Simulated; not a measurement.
Here is a calculation.

File input.yaml:

```yaml
crystal:
  lattice:
    - [3.5280658036, 0.0, 0.0]
    - [-1.7640329018, 3.0553946121, 0.0]
    - [0.0, 0.0, 5.7730268628]
  atoms:
    - { symbol: Se, position: [0.3333333333, 0.6666666667, 0.24714899] }
    - { symbol: Se, position: [0.6666666667, 0.3333333333, 0.75285101] }
    - { symbol: Cr, position: [0.0, 0.0, 0.0], spin: 3.0 }
hamiltonian:
  xc: pbe
  pseudopotentials: { kind: paw }
magnetization:
  spin_polarized: true
kpoints:
  mp_grid: { grid: [7, 7, 4] }
scf:
  occupations: { method: fermi_dirac, width: 0.05 }
output:
  forces: true
  stress: true
elastic:
  mode: relaxed_ion
  stencil: two_point
```

Potentials or basis: built-in PAW.

Run with:

```console
$ dft run input.yaml --threads 2 --pin off --max-ram 5632MiB --backend cpu --events-out ev --progress --plain --runs-dir out
```

(1) What does it give for the Voigt bulk modulus?

(2) Estimate the net moment.

(3) Predict the site moments.

(4) Estimate the band gap on the k mesh.

## Answers

(1) 42 GPa.

(2) 2.17 μB per cell.

(3) Se -0.18; Cr +2.41 μB.

(4) none (metal or under the smearing width).

Caveat: elastic constants of metals need much finer meshes, so these are rough; this functional lacks dispersion, which binds the layers, so the pressure and a relaxed spacing across them are unreliable; a cell with one magnetic atom can't hold antiferromagnetic order, which such compounds often take.

Time and hardware: the PBE elastic-constant run behind this (3 atoms in its input) took 1.8 min of wall time on 2 threads of Intel Xeon Platinum 8259CL (Skylake/Cascade Lake), with a peak memory of 0.6 GiB. The host was shared, and the program was a development build.
